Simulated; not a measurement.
Computed with DFT PBE, scalar-relativistic, plane waves, PAW.

Cutoff 420 eV; k points 10×10×10 on the computed 2-atom cell (Γ-centred); Gaussian smearing, width 0.05 eV; no spin polarisation.

```xyz
2
Lattice="0.0000 3.2651 3.2651 3.2651 0.0000 3.2651 3.2651 3.2651 0.0000" Properties=species:S:1:pos:R:3 pbc="T T T"
Sn    0.0215    0.0100   -0.0868
S     4.8977    4.8977    4.8977
```

(1) Is this geometry at equilibrium? Which atom feels the largest force?

(2) Give all forces and the stress.

Results:

(1) It isn't. Atom 1 (Sn) feels (-0.04, -0.02, 0.17) eV/Å, 0.182 eV/Å in size, and symmetry-related atoms feel the same size.

(2)
```tsv
atom	Fx	Fy	Fz
Sn1	-0.045	-0.025	0.174
S2	0.045	0.025	-0.174
```
Stress (GPa, compression positive):
```
 0.00  0.46 -0.05
 0.46  0.00 -0.12
-0.05 -0.12 -0.02
```

This zinc-blende form isn't the usual stable structure of the compound.

The PBE single point behind this (2 atoms in its input) needed 89 s (wall time) on one thread (processor not recorded). Command: `dft run input.yaml --threads 1 --pin off --max-ram 1331MiB --backend cpu --events-out ev --progress --plain --runs-dir out`. The program was a development build.
